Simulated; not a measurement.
BaSn2: one input, then a changed one

Structure from Materials Project entry mp-567510 (possibly hypothetical), not relaxed further.

First run: DFT, PBEsol, PAW with the program's default frozen-core files, scalar-relativistic.

Command: `dft run input.yaml --threads 1 --pin off --max-ram 4096MiB --backend cpu --events-out ev --progress --plain --runs-dir out` The run took 37 s on 1 thread of Arm Neoverse V2, on a shared host, peak memory 0.53 GiB.

```yaml
crystal:
  lattice:
    - [4.7138253365, 0.0, 0.0]
    - [-2.3569126682, 4.0822924904, 0.0]
    - [0.0, 0.0, 5.64353299]
  atoms:
    - { symbol: Ba, position: [0.0, 0.0, 0.5] }
    - { symbol: Sn, position: [0.6666666667, 0.3333333333, 0.89830741] }
    - { symbol: Sn, position: [0.3333333333, 0.6666666667, 0.10169259] }
kpoints:
  mp_grid: { grid: [10, 10, 7] }
  band_path:
    path:
      - [0.0, 0.0, 0.0]
      - [0.5, 0.0, 0.0]
      - [0.3333333333, 0.3333333333, 0.0]
      - [0.0, 0.0, 0.0]
      - [0.0, 0.0, 0.5]
      - [0.5, 0.0, 0.5]
      - [0.3333333333, 0.3333333333, 0.5]
      - [0.0, 0.0, 0.5]
      - [0.5, 0.0, 0.5]
    npoints: 14
scf:
  occupations: { method: fermi_dirac, width: 0.05 }
hamiltonian:
  xc: pbesol
  pseudopotentials: { kind: paw }
output:
  forces: true
  stress: true
  eigenvalues: true
  efg: { contact_densities: true }
  populations: true
  bader: true
  dos: { projected: true, de: 0.2, e_range: [-14, 8] }
  write_density: true
  write_potential: true
  elf: true
  volumetric_format: npy
```

Result: converged; pressure -1.59 GPa; largest force 0.067 eV/Å; a gap of under 0.03 eV on the k mesh; 8 SCF iterations.

No spin–orbit coupling, which matters for the heavy atoms here.

The input is then changed:

```diff
@@ -33,9 +33,5 @@
   efg: { contact_densities: true }
   populations: true
-  bader: true
-  dos: { projected: true, de: 0.2, e_range: [-14, 8] }
-  write_density: true
-  write_potential: true
-  elf: true
-  volumetric_format: npy
+basis:
+  ecutwfc: "200 eV"
```

**Question.** Predict the outcome of the changed run.

**Answer.** It converged; energy at zero smearing +3578.3 meV/atom from the first run; pressure -2.50 GPa; largest force 0.115 eV/Å; a gap of under 0.03 eV on the k mesh; 8 SCF iterations.

The results part of its log:

```
SCF 1 converged in 8 iterations: F = -17753.298092 eV  dr2 = 7.71e-8
  greatest PAW one-centre occupation: 1.031 electrons in one spin orbital (limit 2), on the Sn atom at site 2 (counted from 0), in its partial waves of l = 2
NSCF: frozen V_eff on 113 k-points
SCF converged after 8 iterations
Free energy (F): -17753.298092 eV
Harris-Foulkes:  -17753.298092 eV  (|F-HF|=3.02e-8)
Internal energy: -17753.295645 eV  (E = F + TS)
E sigma→0 (E₀):  -17753.296869 eV
Entropy (-TS):   -0.002446 eV (-0.815 meV/atom)
Fermi energy:    8.719664 eV
--- Per-component energies (eV) ---
  E_band       = -294.307216
  E_kinetic    = 582.657662
  E_local      = -2615.322292  (includes V_loc(G=0)·N_el)
  E_nonlocal   = -22.208847
  E_hartree    = 1422.376078
  E_xc         = -932.588952
  E_vxc        = -337.836890  (∫ρ·V_xc dr)
  E_paw        = -13261.536283  (= ΣΔE_a)
  E_vpaw       = -746.344850  (= ΣTr[D̂ρ^β])
  E_aug_tail   = 0.000042  (compensation charges beyond the density's cutoff)
  E_ewald      = -2927.394168
  E_core_change = 0.721113  (= ΣΔE_core)
  E_smearing   = -0.002446  (= −TS)
  E_closure    = 0.000000  (closes the sum)
  Σ components = -17753.298092   (vs F -17753.298092, Δ=0.00e0)
--- Forces (eV/Å), atoms counted from 1 ---
  atom   1  Ba     0.00000000     0.00000000     0.00000000
  atom   2  Sn    -0.00000000     0.00000000     0.11529800
  atom   3  Sn     0.00000000    -0.00000000    -0.11529800
  max |Σ_I F_I| component: 1.39e-17 eV/Å
--- Stress (GPa, compression-positive) ---
       -2.733955      -0.000000       0.000000
       -0.000000      -2.733955      -0.000000
        0.000000      -0.000000      -2.035257
  P = ⅓ Tr σ = -2.5011 GPa (-25.011 kbar)
--- PAW observables at the nuclei: V_zz in 10²¹ V/m², potentials from the cell's mean, atoms counted from 1 ---
  atom   1  Ba V_zz =    +3.301685   η = 0.0000   by run symmetry: allowed
            electrostatic potential = -9623.377232 V   contact ρ = 2062641.470574 e/Å³
  atom   2  Sn V_zz =    -6.384002   η = 0.0000   by run symmetry: allowed
            electrostatic potential = -8166.742767 V   contact ρ = 1234631.260486 e/Å³
  atom   3  Sn V_zz =    -6.384002   η = 0.0000   by run symmetry: allowed
            electrostatic potential = -8166.742767 V   contact ρ = 1234631.260486 e/Å³
--- Band table (eV; the first three rows and the last of 80) ---
  k-point 0: bands = ["-19.6676", "-14.0076", "-14.0076", "-13.7621", "-13.7621", "-13.7514", "-13.6580", "-13.6470", "-13.6470", "-13.4586", "-13.4586", "-5.0538", "-4.8100", "-4.8100", "-1.0793", "4.5152", "7.3511", "7.5338", "7.5338", "8.9096", "10.7515", "10.7515", "11.3022"]
  k-point 1: bands = ["-19.6619", "-13.9761", "-13.9761", "-13.7589", "-13.7589", "-13.7229", "-13.6487", "-13.6024", "-13.6024", "-13.4646", "-13.4646", "-5.0742", "-4.8092", "-4.8092", "-0.9925", "4.2879", "7.5041", "7.6015", "7.6015", "9.0559", "10.2918", "10.2918", "11.4113"]
  k-point 2: bands = ["-19.6499", "-13.9295", "-13.9295", "-13.7148", "-13.6687", "-13.6687", "-13.6472", "-13.5855", "-13.5855", "-13.4049", "-13.4049", "-5.1216", "-4.8067", "-4.8067", "-0.7986", "3.8333", "7.7831", "7.7979", "7.7979", "9.4201", "9.6905", "9.6905", "11.0090"]
  k-point 79: bands = ["-19.6148", "-13.8893", "-13.7368", "-13.7163", "-13.6753", "-13.6067", "-13.5768", "-13.5325", "-13.4337", "-13.4108", "-13.3307", "-5.0184", "-5.0086", "-4.9631", "0.8774", "1.4939", "5.8056", "6.8186", "7.0868", "10.1092", "10.7006", "11.0528", "11.9519"]
--- Löwdin populations: 3 sites ---
  site symbol       q [e]
     0     Ba      8.3590
     1     Sn     14.6058
     2     Sn     14.6058
  spilling = 0.011298 (of n_electrons = 38.000000)
```
